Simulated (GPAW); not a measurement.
# TiPd (Pm-3m) in GPAW: a series of runs

One crystal, TiPd, is run at these levels: PBEsol, PBEsol+D3, PBEsol+D3(BJ), PBEsol+D3(BJ)+ATM, PBEsol+D4; tasks: relaxation of cell and atoms.

Program: GPAW 26.7.0. These are calculated values, not measurements. Logs are shortened: lines on timing, memory, paths and dates and some standing lists are left out, and cuts for length are marked. The log counts tension as positive stress, the text compression.

## Step 1: The structure

It takes space group Pm-3m (No. 221, cubic). The conventional cell has a = 3.180 Å, b = 3.180 Å, c = 3.180 Å, α = 90.00°, β = 90.00°, γ = 90.00°. Around Pd (site symmetry m-3m) lie 8 Ti at 2.75 Å. Around Ti (site symmetry m-3m) lie 8 Pd at 2.75 Å.

## Step 2: Relaxation of cell and atoms, PBEsol

run.py reads:

```python
from ase import Atoms
from ase.filters import FrechetCellFilter
from ase.io import write
from ase.optimize import BFGS
from gpaw import GPAW, PW, setup_paths

setup_paths.insert(0, '.')

atoms = Atoms(['Pd', 'Ti'],
              cell=[[3.18, 0.0, 0.0],
                    [0.0, 3.18, 0.0],
                    [0.0, 0.0, 3.18]],
              scaled_positions=[[0.0, 0.0, 0.0],
                                [0.5, 0.5, 0.5]],
              pbc=True)

calc = GPAW(mode=PW(600),
            xc='PBEsol',
            kpts={'size': (8, 8, 8), 'gamma': True},
            occupations={'name': 'fermi-dirac', 'width': 0.05},
            nbands=27,
            convergence={'density': 1e-05, 'forces': 0.0001},
            maxiter=150,
            txt='gpaw.txt')
atoms.calc = calc
opt = BFGS(FrechetCellFilter(atoms), trajectory='relax.traj', logfile='-')
done = opt.run(fmax=0.02, steps=60)
calc.write('gs.gpw')
write('result.traj', atoms)
print('Converged:', done)
print('Cell:', atoms.cell.cellpar().round(4))
print('Volume:', round(atoms.get_volume(), 4))
print(atoms.get_scaled_positions().round(5))
```

Potentials or basis: PAW data sets generated in the run's folder for this functional, pw.

Launch:

```console
$ gpaw-setup -f PBEsol Pd Ti
$ OMP_NUM_THREADS=1 python run.py
```

gpaw.txt:

```text
__  _  _
 | _ |_)|_||  |
 |__||  | ||/\| - 26.7.0

Input parameters:
  mode=PW(ecut=600.0),
  convergence={'density': 1e-05, 'forces': 0.0001},
  kpts=MonkhorstPack(size=(8, 8, 8), gamma=True),
  maxiter=150,
  nbands=27,
  occupations=Occupations(name='fermi-dirac', width=0.05),
  xc=XC(name='PBEsol')

Diagonalizing LCAO Hamiltonian
Converting LCAO to pw mode
   .-------.
  /|       |
 * |       |
 | |  Ti   |
 | .-------.
 |/       /
 Pd------*

Atoms  # Å, Bohr magnetons
|   | symbol |        x |        y |        z |    initial magnetic moments |
|---|--------|----------|----------|----------|-----------------------------|
| 0 |     Pd | 0.000000 | 0.000000 | 0.000000 | ( 0.0000,  0.0000,  0.0000) |
| 1 |     Ti | 1.590000 | 1.590000 | 1.590000 | ( 0.0000,  0.0000,  0.0000) |

Unit cell  # Å
| periodic |        x |        y |        z |  lengths |    angles |
|----------|----------|----------|----------|----------|-----------|
|      yes | 3.180000 | 0.000000 | 0.000000 | 3.180000 | 90.000000 |
|      yes | 0.000000 | 3.180000 | 0.000000 | 3.180000 | 90.000000 |
|      yes | 0.000000 | 0.000000 | 3.180000 | 3.180000 | 90.000000 |

Number of symmetries: 48
Symmetry operations  # r_c * U_cc + t_c -> r_c
|    | kind |            matrix            |
|----|------|------------------------------|
|  0 |  E   |  1, 0, 0,  0, 1, 0,  0, 0, 1 |
|  1 |  σ   |  1, 0, 0,  0, 1, 0,  0, 0,-1 |
|  2 |  σ   |  1, 0, 0,  0, 0, 1,  0, 1, 0 |
|  3 |  C4  |  1, 0, 0,  0, 0, 1,  0,-1, 0 |
|  4 |  C4  |  1, 0, 0,  0, 0,-1,  0, 1, 0 |
|  5 |  σ   |  1, 0, 0,  0, 0,-1,  0,-1, 0 |
|  6 |  σ   |  1, 0, 0,  0,-1, 0,  0, 0, 1 |
|  7 |  C2  |  1, 0, 0,  0,-1, 0,  0, 0,-1 |
|  8 |  σ   |  0, 1, 0,  1, 0, 0,  0, 0, 1 |
|  9 |  C2  |  0, 1, 0,  1, 0, 0,  0, 0,-1 |
| 10 |  C3  |  0, 1, 0,  0, 0, 1,  1, 0, 0 |
| 11 |  S6  |  0, 1, 0,  0, 0, 1, -1, 0, 0 |
| 12 |  S6  |  0, 1, 0,  0, 0,-1,  1, 0, 0 |
| 13 |  C3  |  0, 1, 0,  0, 0,-1, -1, 0, 0 |
| 14 |  C4  |  0, 1, 0, -1, 0, 0,  0, 0, 1 |
| 15 |  S4  |  0, 1, 0, -1, 0, 0,  0, 0,-1 |
| 16 |  C3  |  0, 0, 1,  1, 0, 0,  0, 1, 0 |
| 17 |  S6  |  0, 0, 1,  1, 0, 0,  0,-1, 0 |
| 18 |  σ   |  0, 0, 1,  0, 1, 0,  1, 0, 0 |
| 19 |  C4  |  0, 0, 1,  0, 1, 0, -1, 0, 0 |
| 20 |  C2  |  0, 0, 1,  0,-1, 0,  1, 0, 0 |
| 21 |  S4  |  0, 0, 1,  0,-1, 0, -1, 0, 0 |
| 22 |  S6  |  0, 0, 1, -1, 0, 0,  0, 1, 0 |
| 23 |  C3  |  0, 0, 1, -1, 0, 0,  0,-1, 0 |
| 24 |  S6  |  0, 0,-1,  1, 0, 0,  0, 1, 0 |
| 25 |  C3  |  0, 0,-1,  1, 0, 0,  0,-1, 0 |
| 26 |  C4  |  0, 0,-1,  0, 1, 0,  1, 0, 0 |
| 27 |  σ   |  0, 0,-1,  0, 1, 0, -1, 0, 0 |
| 28 |  S4  |  0, 0,-1,  0,-1, 0,  1, 0, 0 |
| 29 |  C2  |  0, 0,-1,  0,-1, 0, -1, 0, 0 |
| 30 |  C3  |  0, 0,-1, -1, 0, 0,  0, 1, 0 |
| 31 |  S6  |  0, 0,-1, -1, 0, 0,  0,-1, 0 |
| 32 |  C4  |  0,-1, 0,  1, 0, 0,  0, 0, 1 |
| 33 |  S4  |  0,-1, 0,  1, 0, 0,  0, 0,-1 |
[... 188 lines left out ...]
|        ... |               |           |
|          5 |       -24.115 |     2.000 |
|          6 |       -24.115 |     2.000 |
|          7 |         2.143 |     2.000 |
|          8 |         4.367 |     2.000 |
|          9 |         4.367 |     2.000 |
|         10 |         6.470 |     2.000 |
[... 8 lines left out ...]
|         19 |        17.413 |     0.000 |
|         20 |        17.413 |     0.000 |
|        ... |               |           |
|         26 |        27.227 |     0.000 |

No gap
No difference between direct/indirect transitions

Stress tensor  # eV/Ang^3
|        x |        y |        z |
|----------|----------|----------|
| 0.042482 | 0.000000 | 0.000000 |
| 0.000000 | 0.042482 | 0.000000 |
| 0.000000 | 0.000000 | 0.042482 |

Forces  # eV/Ang
|       x |       y |       z |
|---------|---------|---------|
| 0.00000 | 0.00000 | 0.00000 |  # Pd   0
| 0.00000 | 0.00000 | 0.00000 |  # Ti   1

Interpolating wave functions to new cell

            Ti

       Pd

Atoms  # Å, Bohr magnetons
|   | symbol |         x |        y |        z |    initial magnetic moments |
|---|--------|-----------|----------|----------|-----------------------------|
| 0 |     Pd | -0.000000 | 0.000000 | 0.000000 | ( 0.0000,  0.0000,  0.0000) |
| 1 |     Ti |  1.582261 | 1.582261 | 1.582261 | ( 0.0000,  0.0000,  0.0000) |

Unit cell  # Å
| periodic |         x |         y |        z |  lengths |    angles |
|----------|-----------|-----------|----------|----------|-----------|
|      yes |  3.164523 | -0.000000 | 0.000000 | 3.164523 | 90.000000 |
|      yes | -0.000000 |  3.164523 | 0.000000 | 3.164523 | 90.000000 |
|      yes |  0.000000 |  0.000000 | 3.164523 | 3.164523 | 90.000000 |

Number of symmetries: 48
Symmetry operations  # r_c * U_cc + t_c -> r_c
|    | kind |            matrix            |
|----|------|------------------------------|
|  0 |  E   |  1, 0, 0,  0, 1, 0,  0, 0, 1 |
|  1 |  σ   |  1, 0, 0,  0, 1, 0,  0, 0,-1 |
|  2 |  σ   |  1, 0, 0,  0, 0, 1,  0, 1, 0 |
|  3 |  C4  |  1, 0, 0,  0, 0, 1,  0,-1, 0 |
|  4 |  C4  |  1, 0, 0,  0, 0,-1,  0, 1, 0 |
|  5 |  σ   |  1, 0, 0,  0, 0,-1,  0,-1, 0 |
|  6 |  σ   |  1, 0, 0,  0,-1, 0,  0, 0, 1 |
|  7 |  C2  |  1, 0, 0,  0,-1, 0,  0, 0,-1 |
|  8 |  σ   |  0, 1, 0,  1, 0, 0,  0, 0, 1 |
|  9 |  C2  |  0, 1, 0,  1, 0, 0,  0, 0,-1 |
| 10 |  C3  |  0, 1, 0,  0, 0, 1,  1, 0, 0 |
| 11 |  S6  |  0, 1, 0,  0, 0, 1, -1, 0, 0 |
| 12 |  S6  |  0, 1, 0,  0, 0,-1,  1, 0, 0 |
| 13 |  C3  |  0, 1, 0,  0, 0,-1, -1, 0, 0 |
| 14 |  C4  |  0, 1, 0, -1, 0, 0,  0, 0, 1 |
| 15 |  S4  |  0, 1, 0, -1, 0, 0,  0, 0,-1 |
| 16 |  C3  |  0, 0, 1,  1, 0, 0,  0, 1, 0 |
| 17 |  S6  |  0, 0, 1,  1, 0, 0,  0,-1, 0 |
| 18 |  σ   |  0, 0, 1,  0, 1, 0,  1, 0, 0 |
| 19 |  C4  |  0, 0, 1,  0, 1, 0, -1, 0, 0 |
| 20 |  C2  |  0, 0, 1,  0,-1, 0,  1, 0, 0 |
| 21 |  S4  |  0, 0, 1,  0,-1, 0, -1, 0, 0 |
| 22 |  S6  |  0, 0, 1, -1, 0, 0,  0, 1, 0 |
| 23 |  C3  |  0, 0, 1, -1, 0, 0,  0,-1, 0 |
| 24 |  S6  |  0, 0,-1,  1, 0, 0,  0, 1, 0 |
| 25 |  C3  |  0, 0,-1,  1, 0, 0,  0,-1, 0 |
| 26 |  C4  |  0, 0,-1,  0, 1, 0,  1, 0, 0 |
| 27 |  σ   |  0, 0,-1,  0, 1, 0, -1, 0, 0 |
[... 191 lines left out ...]
|        ... |               |           |
|          5 |       -23.884 |     2.000 |
|          6 |       -23.884 |     2.000 |
|          7 |         2.271 |     2.000 |
|          8 |         4.470 |     2.000 |
|          9 |         4.470 |     2.000 |
|         10 |         6.625 |     2.000 |
[... 8 lines left out ...]
|         19 |        17.702 |     0.000 |
|         20 |        17.702 |     0.000 |
|        ... |               |           |
|         26 |        27.500 |     0.000 |

No gap
No difference between direct/indirect transitions

Stress tensor  # eV/Ang^3
|        x |        y |        z |
|----------|----------|----------|
| 0.029259 | 0.000000 | 0.000000 |
| 0.000000 | 0.029259 | 0.000000 |
| 0.000000 | 0.000000 | 0.029259 |

Forces  # eV/Ang
|        x |        y |       z |
|----------|----------|---------|
| -0.00000 | -0.00000 | 0.00000 |  # Pd   0
|  0.00000 |  0.00000 | 0.00000 |  # Ti   1

Interpolating wave functions to new cell

            Ti

       Pd

Atoms  # Å, Bohr magnetons
|   | symbol |         x |         y |         z |    initial magnetic moments |
|---|--------|-----------|-----------|-----------|-----------------------------|
| 0 |     Pd | -0.000000 | -0.000000 | -0.000000 | ( 0.0000,  0.0000,  0.0000) |
| 1 |     Ti |  1.566036 |  1.566036 |  1.566036 | ( 0.0000,  0.0000,  0.0000) |

Unit cell  # Å
| periodic |         x |         y |        z |  lengths |    angles |
|----------|-----------|-----------|----------|----------|-----------|
|      yes |  3.132071 | -0.000000 | 0.000000 | 3.132071 | 90.000000 |
|      yes | -0.000000 |  3.132071 | 0.000000 | 3.132071 | 90.000000 |
|      yes | -0.000000 |  0.000000 | 3.132071 | 3.132071 | 90.000000 |

Number of symmetries: 48
Symmetry operations  # r_c * U_cc + t_c -> r_c
|    | kind |            matrix            |
|----|------|------------------------------|
|  0 |  E   |  1, 0, 0,  0, 1, 0,  0, 0, 1 |
|  1 |  σ   |  1, 0, 0,  0, 1, 0,  0, 0,-1 |
|  2 |  σ   |  1, 0, 0,  0, 0, 1,  0, 1, 0 |
|  3 |  C4  |  1, 0, 0,  0, 0, 1,  0,-1, 0 |
|  4 |  C4  |  1, 0, 0,  0, 0,-1,  0, 1, 0 |
|  5 |  σ   |  1, 0, 0,  0, 0,-1,  0,-1, 0 |
|  6 |  σ   |  1, 0, 0,  0,-1, 0,  0, 0, 1 |
|  7 |  C2  |  1, 0, 0,  0,-1, 0,  0, 0,-1 |
|  8 |  σ   |  0, 1, 0,  1, 0, 0,  0, 0, 1 |
|  9 |  C2  |  0, 1, 0,  1, 0, 0,  0, 0,-1 |
| 10 |  C3  |  0, 1, 0,  0, 0, 1,  1, 0, 0 |
| 11 |  S6  |  0, 1, 0,  0, 0, 1, -1, 0, 0 |
| 12 |  S6  |  0, 1, 0,  0, 0,-1,  1, 0, 0 |
| 13 |  C3  |  0, 1, 0,  0, 0,-1, -1, 0, 0 |
| 14 |  C4  |  0, 1, 0, -1, 0, 0,  0, 0, 1 |
| 15 |  S4  |  0, 1, 0, -1, 0, 0,  0, 0,-1 |
| 16 |  C3  |  0, 0, 1,  1, 0, 0,  0, 1, 0 |
| 17 |  S6  |  0, 0, 1,  1, 0, 0,  0,-1, 0 |
| 18 |  σ   |  0, 0, 1,  0, 1, 0,  1, 0, 0 |
| 19 |  C4  |  0, 0, 1,  0, 1, 0, -1, 0, 0 |
| 20 |  C2  |  0, 0, 1,  0,-1, 0,  1, 0, 0 |
| 21 |  S4  |  0, 0, 1,  0,-1, 0, -1, 0, 0 |
| 22 |  S6  |  0, 0, 1, -1, 0, 0,  0, 1, 0 |
| 23 |  C3  |  0, 0, 1, -1, 0, 0,  0,-1, 0 |
| 24 |  S6  |  0, 0,-1,  1, 0, 0,  0, 1, 0 |
| 25 |  C3  |  0, 0,-1,  1, 0, 0,  0,-1, 0 |
| 26 |  C4  |  0, 0,-1,  0, 1, 0,  1, 0, 0 |
| 27 |  σ   |  0, 0,-1,  0, 1, 0, -1, 0, 0 |
[... 186 lines left out ...]
Fermi level: 10.071
Eigenvalues  # (at kpt = [0.000, 0.000, 0.000])
| band index |      eig [eV] | occ [0-2] |
|------------|---------------|-----------|
|          0 |       -47.122 |     2.000 |
|        ... |               |           |
|          5 |       -23.385 |     2.000 |
|          6 |       -23.385 |     2.000 |
|          7 |         2.549 |     2.000 |
|          8 |         4.691 |     2.000 |
|          9 |         4.691 |     2.000 |
|         10 |         6.959 |     2.000 |
[... 8 lines left out ...]
|         19 |        18.326 |     0.000 |
|         20 |        18.326 |     0.000 |
|        ... |               |           |
|         26 |        28.085 |     0.000 |

No gap
No difference between direct/indirect transitions

Stress tensor  # eV/Ang^3
|         x |         y |         z |
|-----------|-----------|-----------|
| -0.001856 |  0.000000 |  0.000000 |
|  0.000000 | -0.001856 |  0.000000 |
|  0.000000 |  0.000000 | -0.001856 |

Forces  # eV/Ang
|        x |       y |       z |
|----------|---------|---------|
| -0.00000 | 0.00000 | 0.00000 |  # Pd   0
|  0.00000 | 0.00000 | 0.00000 |  # Ti   1

Interpolating wave functions to new cell

            Ti

       Pd

Atoms  # Å, Bohr magnetons
|   | symbol |         x |         y |         z |    initial magnetic moments |
|---|--------|-----------|-----------|-----------|-----------------------------|
| 0 |     Pd | -0.000000 | -0.000000 | -0.000000 | ( 0.0000,  0.0000,  0.0000) |
| 1 |     Ti |  1.566971 |  1.566971 |  1.566971 | ( 0.0000,  0.0000,  0.0000) |

Unit cell  # Å
| periodic |         x |         y |        z |  lengths |    angles |
|----------|-----------|-----------|----------|----------|-----------|
|      yes |  3.133942 | -0.000000 | 0.000000 | 3.133942 | 90.000000 |
|      yes |  0.000000 |  3.133942 | 0.000000 | 3.133942 | 90.000000 |
|      yes | -0.000000 |  0.000000 | 3.133942 | 3.133942 | 90.000000 |

Number of symmetries: 48
Symmetry operations  # r_c * U_cc + t_c -> r_c
|    | kind |            matrix            |
|----|------|------------------------------|
|  0 |  E   |  1, 0, 0,  0, 1, 0,  0, 0, 1 |
|  1 |  σ   |  1, 0, 0,  0, 1, 0,  0, 0,-1 |
|  2 |  σ   |  1, 0, 0,  0, 0, 1,  0, 1, 0 |
|  3 |  C4  |  1, 0, 0,  0, 0, 1,  0,-1, 0 |
|  4 |  C4  |  1, 0, 0,  0, 0,-1,  0, 1, 0 |
|  5 |  σ   |  1, 0, 0,  0, 0,-1,  0,-1, 0 |
|  6 |  σ   |  1, 0, 0,  0,-1, 0,  0, 0, 1 |
|  7 |  C2  |  1, 0, 0,  0,-1, 0,  0, 0,-1 |
|  8 |  σ   |  0, 1, 0,  1, 0, 0,  0, 0, 1 |
|  9 |  C2  |  0, 1, 0,  1, 0, 0,  0, 0,-1 |
| 10 |  C3  |  0, 1, 0,  0, 0, 1,  1, 0, 0 |
| 11 |  S6  |  0, 1, 0,  0, 0, 1, -1, 0, 0 |
| 12 |  S6  |  0, 1, 0,  0, 0,-1,  1, 0, 0 |
| 13 |  C3  |  0, 1, 0,  0, 0,-1, -1, 0, 0 |
| 14 |  C4  |  0, 1, 0, -1, 0, 0,  0, 0, 1 |
| 15 |  S4  |  0, 1, 0, -1, 0, 0,  0, 0,-1 |
| 16 |  C3  |  0, 0, 1,  1, 0, 0,  0, 1, 0 |
| 17 |  S6  |  0, 0, 1,  1, 0, 0,  0,-1, 0 |
| 18 |  σ   |  0, 0, 1,  0, 1, 0,  1, 0, 0 |
| 19 |  C4  |  0, 0, 1,  0, 1, 0, -1, 0, 0 |
| 20 |  C2  |  0, 0, 1,  0,-1, 0,  1, 0, 0 |
| 21 |  S4  |  0, 0, 1,  0,-1, 0, -1, 0, 0 |
| 22 |  S6  |  0, 0, 1, -1, 0, 0,  0, 1, 0 |
| 23 |  C3  |  0, 0, 1, -1, 0, 0,  0,-1, 0 |
| 24 |  S6  |  0, 0,-1,  1, 0, 0,  0, 1, 0 |
| 25 |  C3  |  0, 0,-1,  1, 0, 0,  0,-1, 0 |
| 26 |  C4  |  0, 0,-1,  0, 1, 0,  1, 0, 0 |
| 27 |  σ   |  0, 0,-1,  0, 1, 0, -1, 0, 0 |
[... 189 lines left out ...]
|        ... |               |           |
|          5 |       -23.414 |     2.000 |
|          6 |       -23.414 |     2.000 |
|          7 |         2.532 |     2.000 |
|          8 |         4.678 |     2.000 |
|          9 |         4.678 |     2.000 |
|         10 |         6.939 |     2.000 |
[... 8 lines left out ...]
|         19 |        18.290 |     0.000 |
|         20 |        18.290 |     0.000 |
|        ... |               |           |
|         26 |        28.051 |     0.000 |

No gap
No difference between direct/indirect transitions

Stress tensor  # eV/Ang^3
|        x |        y |        z |
|----------|----------|----------|
| 0.000067 | 0.000000 | 0.000000 |
| 0.000000 | 0.000067 | 0.000000 |
| 0.000000 | 0.000000 | 0.000067 |

Forces  # eV/Ang
|        x |        y |       z |
|----------|----------|---------|
|  0.00000 |  0.00000 | 0.00000 |  # Pd   0
| -0.00000 | -0.00000 | 0.00000 |  # Ti   1

# Writing to gs.gpw (mode='')
```

Wall time 2.2 min (1 thread of Arm Neoverse N1, shared host); peak memory 0.21 GiB.

What came out:

- Free energy: -12.7272 eV
- Relaxed volume: 15.39 Å³/atom
- Relaxed cell: a = 3.134 Å, b = 3.134 Å, c = 3.134 Å, α = 90.00°, β = 90.00°, γ = 90.00°
- Space group after relaxing (to 0.05 Å): Pm-3m (No. 221)
- Energy gained by relaxing: 13.2 meV/atom
- Ionic steps: 4
- Pressure after relaxing: 0.0 GPa
- Band gap on the k mesh: none (metal or under the smearing width)

Step by step:
```tsv
step	energy change (eV)	largest force (eV/Å)	pressure (GPa)	volume (Å³)
1	0.0000	0.0000	-6.81	32.16
2	-0.0154	0.0000	-4.69	31.69
3	-0.0261	0.0000	0.30	30.73
4	-0.0263	0.0000	-0.01	30.78
```

Final structure:
```xyz
2
Lattice="3.1339 0.0000 0.0000 0.0000 3.1339 0.0000 0.0000 0.0000 3.1339" Properties=species:S:1:pos:R:3 pbc="T T T"
Pd    0.0000    0.0000    0.0000
Ti    1.5670    1.5670    1.5670
```

Levels at points of the mesh, in eV from the Fermi level:
```csv
k point,band 12,band 13,band 14,band 15,band 16,band 17
"(0.00, 0.00, 0.00)",-3.11,-3.11,0.50,0.50,2.29,2.29
"(0.50, 0.00, 0.00)",-3.42,-2.69,-0.92,-0.51,0.40,0.40
"(0.50, 0.50, 0.00)",-1.97,-0.71,0.48,0.48,0.95,2.33
"(0.50, 0.50, 0.50)",-1.92,-1.77,-1.77,-1.77,2.49,2.49
```

Caveat: the real-space grid changes only in steps as the cell moves.

## Step 3: Relaxation of cell and atoms, PBEsol+D3

Changes to run.py since step 2:

```diff
@@ -1,2 +1,3 @@
 from ase import Atoms
+from ase.calculators.mixing import SumCalculator
 from ase.filters import FrechetCellFilter
@@ -4,2 +5,3 @@
 from ase.optimize import BFGS
+from dftd3.ase import DFTD3
 from gpaw import GPAW, PW, setup_paths
@@ -24,3 +26,3 @@
             txt='gpaw.txt')
-atoms.calc = calc
+atoms.calc = SumCalculator([calc, DFTD3(method='pbesol', damping='d3zero')])
 opt = BFGS(FrechetCellFilter(atoms), trajectory='relax.traj', logfile='-')
```

Potentials or basis: PAW data sets generated in the run's folder for this functional, pw.

Launch:

```console
$ gpaw-setup -f PBEsol Pd Ti
$ OMP_NUM_THREADS=1 python run.py
```

Wall time 2.3 min (1 thread of Arm Neoverse N1, shared host); peak memory 0.23 GiB.

Results (log left out):

```
Free energy                            : -13.7332 eV
Relaxed volume                         : 14.93 Å³/atom
Relaxed cell                           : a = 3.102 Å, b = 3.102 Å, c = 3.102 Å, α = 90.00°, β = 90.00°, γ = 90.00°
Space group after relaxing (to 0.05 Å) : Pm-3m (No. 221)
Energy gained by relaxing              : 39.6 meV/atom
Ionic steps                            : 4
Pressure after relaxing                : -0.1 GPa
Band gap on the k mesh                 : none (metal or under the smearing width)
Dispersion energy per atom             : -0.512 eV
```

The path:
```
step  energy change (eV)  largest force (eV/Å)  pressure (GPa)  volume (Å³)
   1              0.0000                0.0000          -11.15        32.16
   2             -0.0435                0.0000           -8.01        31.40
   3             -0.0781                0.0000            1.05        29.68
   4             -0.0793                0.0000           -0.07        29.86
```

Final structure:
```
Pd Ti
1.0
     3.10245    0.00000    0.00000
     0.00000    3.10245    0.00000
     0.00000    0.00000    3.10245
Pd Ti
1 1
Direct
  0.00000 0.00000 0.00000
  0.50000 0.50000 0.50000
```

Levels at points of the mesh, in eV from the Fermi level:
| k point | band 10 | band 11 | band 12 | band 13 | band 14 | band 15 | band 16 | band 17 | band 18 | band 19 |
| --- | --- | --- | --- | --- | --- | --- | --- | --- | --- | --- |
| (0.00, 0.00, 0.00) | -5.60 | -3.22 | -3.22 | -3.22 | 0.51 | 0.51 | 2.38 | 2.38 | 2.38 | 8.43 |
| (0.50, 0.00, 0.00) | -3.66 | -3.54 | -3.54 | -2.78 | -0.99 | -0.49 | 0.39 | 0.39 | 1.69 | 3.20 |
| (0.50, 0.50, 0.00) | -4.26 | -4.26 | -2.03 | -0.72 | 0.49 | 0.49 | 0.99 | 2.44 | 2.44 | 2.52 |
| (0.50, 0.50, 0.50) | -4.67 | -1.98 | -1.98 | -1.86 | -1.86 | -1.86 | 2.59 | 2.59 | 7.32 | 8.75 |

Caveat: the real-space grid changes only in steps as the cell moves; pairwise dispersion overbinds metals, which lowers pressure and volume.

[end of part 1 of 3]
